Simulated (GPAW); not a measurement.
# Sn2Pt in GPAW: convergence with density grid spacing (A)

Input of the first run (density grid spacing (A) 0.24); the others differ in this setting and in those tied to it:

Contents of run.py:

```python
from ase.dft.bandgap import bandgap
from ase.io import read, write
from ase.units import GPa
from gpaw import GPAW, PW

atoms = read('Sn2Pt.xyz')

calc = GPAW(mode=PW(600),
            h=0.24,
            xc='PBE',
            kpts={'size': (6, 6, 6), 'gamma': True},
            occupations={'name': 'fermi-dirac', 'width': 0.05},
            nbands=36,
            convergence={'density': 1e-05, 'energy': 1e-05},
            maxiter=100,
            txt='gpaw.txt')
atoms.calc = calc
energy = atoms.get_potential_energy()
forces = atoms.get_forces()
stress = atoms.get_stress()
calc.write('gs.gpw')
write('result.traj', atoms)
print(f'Energy: {energy:.6f} eV')
print('Forces (eV/A):')
print(forces.round(4))
print('Stress (GPa):', (stress / GPa).round(3))
print('Fermi level:', round(calc.get_fermi_level(), 4), 'eV')
print(f'Gap: {bandgap(calc)[0]:.4f} eV, direct: {bandgap(calc, direct=True)[0]:.4f} eV')
```

Contents of Sn2Pt.xyz:

```xyz
3
Lattice="0.0000000000 3.2125000000 3.2125000000 3.2125000000 0.0000000000 3.2125000000 3.2125000000 3.2125000000 0.0000000000" Properties=species:S:1:pos:R:3 pbc="T T T"
Pt     0.0000000000      0.0000000000      0.0000000000
Sn     4.8187500000      4.8187500000      4.8187500000
Sn     1.6062500000      1.6062500000      1.6062500000
```

Potentials or basis: GPAW PAW data sets (gpaw-data 1.2.1), pw.

The run is started by

```console
$ OMP_NUM_THREADS=1 python run.py
```

Hardware: 1 thread of AMD EPYC 9R45 96-Core Processor (Zen 5), with other jobs on the host.

```
density grid spacing (A)  energy less the tightest run, at zero smearing (meV/atom)  SCF cycles  CPU time (s)  peak memory (GiB)
                    0.24                                                      -0.53          10           7.6               0.17
                     0.2                                                       0.03          10            10               0.18
                    0.17                                                       0.02          10            13               0.19
                    0.15                                                       0.01          10            12               0.23
                    0.13                                                       0.01          10            21               0.25
                    0.11                                                       0.00          10            29               0.33
                    0.09                                                       0.00          10            56               0.57
```

Against the tightest run, the energy stays within 1 meV/atom from 0.24 on. The tightest run that finished is the yardstick and may itself not be fully converged.

The run has no spin-orbit coupling, so splittings on Pt are missing.
